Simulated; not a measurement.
# SrAs2Ru2 (I4/mmm): notebook

The runs below take SrAs2Ru2 through relaxation of cell and atoms, with r2SCAN+D3(BJ)-ATM, r2SCAN+D4.

Everything below comes from runs of the program. Logs are shortened: lines on timing, memory, paths and dates and some standing lists are left out, and cuts for length are marked.

## (1) Starting point

Symmetry: I4/mmm, No. 139, tetragonal system. The conventional cell has a = 4.175 Å, b = 4.175 Å, c = 11.401 Å, α = 90.00°, β = 90.00°, γ = 90.00°. Ru (site symmetry -4m2) has 4 As at 2.42 Å as nearest neighbours. Sr (site symmetry 4/mmm) is surrounded by 8 As at 3.37 Å and 8 Ru at 3.53 Å. As (site symmetry 4mm) has 4 Ru at 2.42 Å as nearest neighbours.

The cell is a database's computed one.

## (2) Relaxation of cell and atoms, r2SCAN+D3(BJ)-ATM

File input.yaml:

```yaml
crystal:
  lattice:
    - [-2.0874049957, 2.0874049957, 5.7004824007]
    - [2.0874049957, -2.0874049957, 5.7004824007]
    - [2.0874049957, 2.0874049957, -5.7004824007]
  atoms:
    - { symbol: Ru, position: [0.75, 0.25, 0.5] }
    - { symbol: Ru, position: [0.25, 0.75, 0.5] }
    - { symbol: Sr, position: [0.0, 0.0, 0.0] }
    - { symbol: As, position: [0.35677798, 0.35677798, 0.0] }
    - { symbol: As, position: [0.64322202, 0.64322202, 0.0] }
hamiltonian:
  xc: r2scan
  pseudopotentials: { kind: paw }
  dispersion: d3bjatm
kpoints:
  mp_grid: { grid: [9, 9, 9] }
scf:
  occupations: { method: fermi_dirac, width: 0.05 }
output:
  forces: true
  stress: true
  eigenvalues: true
relax:
  f_tol: 0.01
  max_steps: 40
  cell: { stress_tol: 0.05 }
```

Potentials or basis: built-in PAW.

Run with:

```
$ dft run input.yaml --threads 2 --pin off --max-ram 5632MiB --backend cpu --events-out ev --progress --plain --runs-dir out
```

The log of the run:

```text
Warning: RAYON_NUM_THREADS=2 ignored (pool sized by the plan → 2); use --threads N
basis.fft_grid_basis auto: the FFT boxes are laid along the combinations [[1, 0, 1], [0, 1, 1], [0, 0, 1]] of the cell's own vectors, 4.175, 4.175 and 6.420 Å long. The dense box has 32×32×48 points. Along the cell's own vectors, as sized, it would have 48×48×48, 2.25 times as many. Of the 16 symmetry operations that the crystal satisfies within crystal.symmetry.tolerance (time reversal apart; of a slab, those that keep its plane) the dense box along the cell's own vectors carries 16, and the one as laid loses 12 of those. basis.fft_grid_basis: typed keeps the cell's own vectors: state it where this run's energies or levels are differenced outside the engine with another run's, or held beside a run that keeps those vectors.
Engine: dft, x86_64-unknown-linux-gnu
Pseudopotentials: kind: paw
Pseudopotential: Ru, paw, valence charge 16, recommended cutoff 500 eV (meta_gga), Ru.paw
Pseudopotential: Sr, paw, valence charge 10, recommended cutoff 500 eV (meta_gga), Sr.paw
Pseudopotential: As, paw, valence charge 15, recommended cutoff 500 eV (meta_gga), As.paw
Functional definition: r2SCAN
  parameter k0 = 0.174
  parameter k1 = 0.065
  parameter a1 = 4.9479
  exchange = r2scan_x(k0 = k0, k1 = k1, a1 = a1)
  correlation = r2scan_c
Crystal: 5 atoms, lattice volume = 99.354 Å³
Basis set: ecut = 500 eV, 2509 PW (Γ), FFT grids on a1+a3, a2+a3, a3, exchange–correlation on 128×128×192 points (64 copies of the dense FFT grid, shifted against one another)
Bands: 44, of which v1, the nominal top of the filled ones, is band 36 counted from 1 (35 counted from 0)
Symmetry: 16 space group operations
Space group: I4/mmm (ITA 139), of the structure as read, at distance tolerance 4.6e-5 Å
k-points: 75 of 729
Non-local potential: Ru, projectors of the file, l = 0: 3, l = 1: 2, l = 2: 2, l = 3: 1
Non-local potential: Sr, projectors of the file, l = 0: 3, l = 1: 2, l = 2: 2
Non-local potential: As, projectors of the file, l = 0: 2, l = 1: 2, l = 2: 3, l = 3: 1
PAW form: soft (Blöchl's): semilocal exchange-correlation on the pseudo side does not see the compensation charge
PAW frozen core: Ru, regenerated for the run's functional (the file was generated under x = pbe(κ = 0.804, μ = 0.2195149727645171), c = pbe(β = 0.06672455060314922))
PAW frozen core: Sr, regenerated for the run's functional (the file was generated under x = pbe(κ = 0.804, μ = 0.2195149727645171), c = pbe(β = 0.06672455060314922))
PAW frozen core: As, regenerated for the run's functional (the file was generated under x = pbe(κ = 0.804, μ = 0.2195149727645171), c = pbe(β = 0.06672455060314922))
PAW one-centre angular grid: Ru, 590 points (default); XC on 160 Gauss nodes
PAW one-centre angular grid: Sr, 302 points (default); XC on 160 Gauss nodes
PAW one-centre angular grid: As, 590 points (default); XC on 160 Gauss nodes
Initial density: superposition of atomic densities (neutral atoms: chi_scale 0, normalization atom), corrected by the library's trained network
Initial wavefunctions: pseudopotential atomic-orbital guess
Functional: x = r2scan, c = r2scan; τ floored in thin density (d = 2e-4 eV/Å³)
SCF iter   1: F=—  HF=-25070.389254 eV  |F-HF|=—  |Δ(HF+E_count)|=         —  Δρ=6.90e-3  dr2=1.06e-1  dr2_τ=2.94e-2  ethr=1.77e-3  ⟨swp⟩=7.7  Hψ=14289  notcnv=0  defer=14
preconditioner: auto → Kerker (q_TF=auto, 2.586 Å⁻¹)  [metal: Δε(μ)=0.032 eV  Ē_g=10.021 eV  σ=0.050 eV  W_gap=0.16  n_scr=32 (ndim 8)  ℏωp=21.7 eV  f_vac=0.001  D(μ)=1.60/eV (n_scr^D=10)]
SCF iter   2: F=—  HF=-25070.445990 eV  |F-HF|=—  |Δ(HF+E_count)|=   5.67e-2  Δρ=4.15e-3  dr2=3.24e-2  dr2_τ=1.31e-3  ethr=1.47e-4  ⟨swp⟩=3.0  Hψ=5672  notcnv=0  defer=137
SCF iter   3: F=—  HF=-25070.443118 eV  |F-HF|=—  |Δ(HF+E_count)|=   2.87e-3  Δρ=1.80e-3  dr2=1.40e-2  dr2_τ=2.86e-4  ethr=4.50e-5  ⟨swp⟩=2.2  Hψ=3512  notcnv=0  defer=137
SCF iter   4: F=—  HF=-25070.440295 eV  |F-HF|=—  |Δ(HF+E_count)|=   2.82e-3  Δρ=8.42e-4  dr2=1.30e-3  dr2_τ=2.33e-5  ethr=1.94e-5  ⟨swp⟩=2.5  Hψ=4491  notcnv=0  defer=137
SCF iter   5: F=—  HF=-25070.440119 eV  |F-HF|=—  |Δ(HF+E_count)|=   1.75e-4  Δρ=3.98e-4  dr2=2.63e-4  dr2_τ=2.00e-5  ethr=1.81e-6  ⟨swp⟩=2.0  Hψ=5181  notcnv=0  defer=137
SCF iter   6: F=—  HF=-25070.440095 eV  |F-HF|=—  |Δ(HF+E_count)|=   2.48e-5  Δρ=1.52e-4  dr2=3.35e-5  dr2_τ=1.63e-6  ethr=3.66e-7  ⟨swp⟩=2.0  Hψ=5221  notcnv=0  defer=137
SCF iter   7: F=—  HF=-25070.440106 eV  |F-HF|=—  |Δ(HF+E_count)|=   1.13e-5  Δρ=5.32e-5  dr2=6.92e-6  dr2_τ=2.42e-7  ethr=4.66e-8  ⟨swp⟩=2.1  Hψ=5956  notcnv=0  defer=137
SCF iter   8: F=—  HF=-25070.440106 eV  |F-HF|=—  |Δ(HF+E_count)|=   1.22e-7  Δρ=1.52e-5  dr2=6.24e-7  dr2_τ=7.23e-9  ethr=9.61e-9  ⟨swp⟩=2.0  Hψ=4294  notcnv=0  defer=137
SCF iter   9: F=-25070.440106 eV  HF=-25070.440106 eV  |F-HF|=6.55e-11  |Δ(HF+E_count)|=   1.03e-8  Δρ=3.39e-6  dr2=1.79e-8  dr2_τ=7.63e-10  ethr=1.39e-10  ⟨swp⟩=10.7  Hψ=16130  notcnv=0
SCF 1 converged in 9 iterations: F = -25070.440106 eV  dr2 = 1.79e-8
relax step   1: F+E_penalty+E_count = -25070.44010595 eV  Δ(F+E_penalty+E_count) = +0.000e0 eV  max|allowed force component| = 3.658e-2 eV/Å  Δτ_max = 0.0000 Å  P = -1.494 GPa  Ω = 99.354 Å³  (9 SCF iters, dr2 threshold 1.00e-7 eV, accepted)
[... 57 lines left out ...]
SCF iter   6: F=—  HF=-25070.447134 eV  |F-HF|=—  |Δ(HF+E_count)|=  5.82e-11  Δρ=2.91e-7  dr2=6.81e-11  dr2_τ=5.62e-12  ethr=1.10e-12  ⟨swp⟩=2.4  Hψ=4659  notcnv=0
SCF iter   7: F=-25070.447134 eV  HF=-25070.447134 eV  |F-HF|=0.00e0  |Δ(HF+E_count)|=  2.91e-11  Δρ=1.27e-7  dr2=8.40e-12  dr2_τ=6.73e-12  ethr=1.00e-12  ⟨swp⟩=5.2  Hψ=11902  notcnv=0
SCF 6 converged in 7 iterations: F = -25070.447134 eV  dr2 = 8.40e-12
relax step   6: F+E_penalty+E_count = -25070.44713420 eV  Δ(F+E_penalty+E_count) = +5.015e-4 eV  max|allowed force component| = 1.457e-5 eV/Å  Δτ_max = 0.0000 Å  P = -0.005 GPa  Ω = 97.670 Å³  stress off target by 7.20e-3 GPa  SCF on the basis re-selected at this cell (its energy is not comparable with the rows above)  (7 SCF iters)
basis re-selected at this cell: Δ(F+E_penalty+E_count) = +5.015e-4 eV, ΔP = -0.003 GPa vs the last step (what re-selecting the basis moved, of the pressure what is left beyond the Pulay correction that the steps carried, after the strain that the cell walked since its last selection, with what the two solves' SCF thresholds leave and, on support functions, any second-order correction that the steps lacked; it is no measure of the basis error at this ecutwfc). This SCF's stress stands 7.20e-3 GPa from its target on what of the cell is left free (relax.cell.stress_tol is 5.00e-2 GPa) and its largest allowed force component is 1.46e-5 eV/Å (relax.f_tol is 1.00e-2 eV/Å): within both
SCF converged after 7 iterations
Free energy (F): -25070.447134 eV
Harris-Foulkes:  -25070.447134 eV  (|F-HF|=0.00e0)
Internal energy: -25070.434590 eV  (E = F + TS)
E sigma→0 (E₀):  -25070.440862 eV
Entropy (-TS):   -0.012544 eV (-2.509 meV/atom)
Fermi energy:    14.344870 eV
--- Per-component energies (eV) ---
  E_band       = -829.604640
  E_kinetic    = 1490.932225
  E_local      = -8564.247717  (includes V_loc(G=0)·N_el)
  E_nonlocal   = -445.867646
  E_hartree    = 3792.205496
  E_xc         = -683.041324
  E_vxc        = -884.425480  (∫ρ·V_xc dr)
  E_paw        = -13374.365023  (= ΣΔE_a)
  E_vpaw       = -66.776143  (= ΣTr[D̂ρ^β])
  E_aug_tail   = 0.000168  (compensation charges beyond the density's cutoff)
  E_vtau       = 56.368913  (kinetic-family band-sum trace: ∫τ·v_τ [+ j·A + Jᵃ·Aᵃ] dr)
  E_ewald      = -7281.462311
  E_disp       = -0.905694  (pairwise vdW)
  E_core_change = -3.682763  (= ΣΔE_core)
  E_smearing   = -0.012544  (= −TS)
  E_closure    = -0.000000  (closes the sum)
  Σ components = -25070.447134   (vs F -25070.447134, Δ=0.00e0)
--- Forces (eV/Å), atoms counted from 1 ---
  atom   1  Ru     0.00000000     0.00000000     0.00000000
  atom   2  Ru    -0.00000000     0.00000000    -0.00000000
  atom   3  Sr    -0.00000000     0.00000000     0.00000000
  atom   4  As     0.00000000     0.00000000    -0.00001457
  atom   5  As    -0.00000000    -0.00000000     0.00001457
  max |Σ_I F_I| component: 8.67e-19 eV/Å
--- Stress (GPa, compression-positive) ---
       -0.004556       0.000000       0.000000
        0.000000      -0.004556      -0.000000
        0.000000      -0.000000      -0.007197
  P = ⅓ Tr σ = -0.0054 GPa (-0.054 kbar)
--- Band table (eV; the first three rows and the last of 75) ---
  k-point 0: bands = ["-60.1329", "-60.0890", "-29.6033", "-29.6033", "-29.3654", "-29.3654", "-29.3146", "-29.2582", "-22.6052", "-22.2743", "-22.2738", "-22.2738", "-22.2670", "-22.2670", "-22.2632", "-22.2625", "-22.2529", "-22.2488", "-22.2464", "-4.0216", "-4.0216", "-3.9896", "1.0726", "2.6642", "8.0204", "9.3674", "9.3674", "9.8177", "10.3235", "11.0672", "11.0672", "13.1125", "13.3789", "13.9791", "14.1693", "14.1693", "15.4101", "15.5848", "16.8990", "17.2695", "17.2695", "19.1301", "19.3136", "19.5986"]
  k-point 1: bands = ["-60.1303", "-60.0915", "-29.6073", "-29.5731", "-29.3977", "-29.3627", "-29.3108", "-29.2610", "-22.6036", "-22.2746", "-22.2743", "-22.2742", "-22.2695", "-22.2683", "-22.2626", "-22.2611", "-22.2531", "-22.2485", "-22.2463", "-4.0493", "-4.0375", "-3.9826", "1.2394", "2.6864", "8.2212", "9.1044", "9.4941", "9.8874", "10.5390", "10.6924", "11.1600", "13.0189", "13.3547", "13.6881", "13.8312", "13.9050", "15.2216", "15.7055", "16.3199", "17.5132", "17.8513", "18.9201", "19.4979", "19.6059"]
  k-point 2: bands = ["-60.1237", "-60.0979", "-29.6173", "-29.4962", "-29.4788", "-29.3556", "-29.3011", "-29.2681", "-22.5998", "-22.2765", "-22.2757", "-22.2744", "-22.2733", "-22.2710", "-22.2632", "-22.2583", "-22.2537", "-22.2474", "-22.2463", "-4.1051", "-4.0774", "-3.9659", "1.6378", "2.7485", "8.3274", "9.1179", "9.7827", "9.8171", "10.1310", "10.9851", "11.3171", "12.7166", "13.0496", "13.1657", "13.3363", "13.3916", "14.9053", "15.7344", "15.8580", "17.7412", "18.2485", "18.9510", "19.0517", "19.7352"]
  k-point 74: bands = ["-60.1316", "-60.0903", "-29.5969", "-29.5963", "-29.3733", "-29.3727", "-29.3128", "-29.2596", "-22.6038", "-22.2722", "-22.2719", "-22.2710", "-22.2708", "-22.2698", "-22.2650", "-22.2625", "-22.2528", "-22.2485", "-22.2466", "-4.0439", "-4.0188", "-4.0175", "1.7603", "2.0095", "8.2131", "9.2665", "9.3754", "9.9625", "10.4395", "10.6837", "10.8087", "12.5989", "13.8266", "13.8487", "14.2460", "15.1881", "15.2524", "15.6646", "17.0472", "17.8049", "18.2225", "18.3633", "18.8875", "19.2124"]
--- Relaxed structure (5 steps of the walk, 5 accepted, 1 SCFs on fresh bases) ---
  F+E_penalty+E_count = -25070.44713420 eV   max|allowed force component| = 1.457e-5 eV/Å   (the final SCF, on the basis selected at the relaxed cell)
  cell:  # Å, volume = 97.6697 Å³
    - [-2.080803260035748, 2.080803260035748, 5.639462509889149]
    - [2.080803260035748, -2.080803260035748, 5.639462509889149]
    - [2.080803260035748, 2.080803260035748, -5.639462509889149]
  atoms:
    - { symbol: Ru, position: [0.75, 0.25, 0.49999999999999994] }
    - { symbol: Ru, position: [0.25, 0.75, 0.49999999999999994] }
    - { symbol: Sr, position: [-1.4264610820731135e-21, -1.426461082073105e-21, 7.67667942896522e-36] }
    - { symbol: As, position: [0.3578290667065225, 0.3578290667065225, 4.173669820925997e-35] }
    - { symbol: As, position: [0.6421709332934775, 0.6421709332934775, 3.1351069834266746e-36] }
```

It took 79 s on 2 threads of Intel Xeon Platinum 8488C (Sapphire Rapids), shared host; peak memory 0.86 GiB.

Results:

| Property | Result |
| --- | --- |
| Free energy | -25070.4471 eV |
| Relaxed volume | 19.53 Å³/atom |
| Relaxed cell | a = 6.361 Å, b = 6.361 Å, c = 6.361 Å, α = 141.81°, β = 141.81°, γ = 55.11° |
| Space group after relaxing (to 0.05 Å) | I4/mmm (No. 139) |
| Energy gained by relaxing | 1.4 meV/atom |
| Ionic steps | 6 |
| Pressure after relaxing | 0.0 GPa |
| Band gap on the k mesh | none (metal or under the smearing width) |

The path:
```tsv
step	energy change (eV)	largest force (eV/Å)	volume (Å³)
1	0.0000	0.0366	99.35
2	-0.0043	0.0891	96.93
3	-0.0073	0.0171	97.81
4	-0.0075	0.0046	97.76
5	-0.0075	0.0000	97.67
6	-0.0070	0.0000	97.67
```

Final structure:
```cif
data_structure
_symmetry_space_group_name_H-M 'P 1'
_symmetry_Int_Tables_number 1
_cell_length_a 6.3611
_cell_length_b 6.3611
_cell_length_c 6.3611
_cell_angle_alpha 141.812
_cell_angle_beta 141.812
_cell_angle_gamma 55.112
_cell_volume 97.67
loop_
_atom_site_label
_atom_site_type_symbol
_atom_site_fract_x
_atom_site_fract_y
_atom_site_fract_z
_atom_site_occupancy
Ru1 Ru 0.75000 0.25000 0.50000 1
Ru2 Ru 0.25000 0.75000 0.50000 1
Sr1 Sr 0.00000 0.00000 0.00000 1
As1 As 0.35783 0.35783 0.00000 1
As2 As 0.64217 0.64217 0.00000 1
```

Caveat: the plane-wave basis is chosen anew once the cell has moved, so the energies of steps on either side of that aren't comparable; pairwise dispersion overbinds metals, which lowers pressure and volume; the PAW data sets come from PBE, with cores solved anew for the run's functional, which leaves a small shift of forces and pressure.

[end of part 1 of 2]
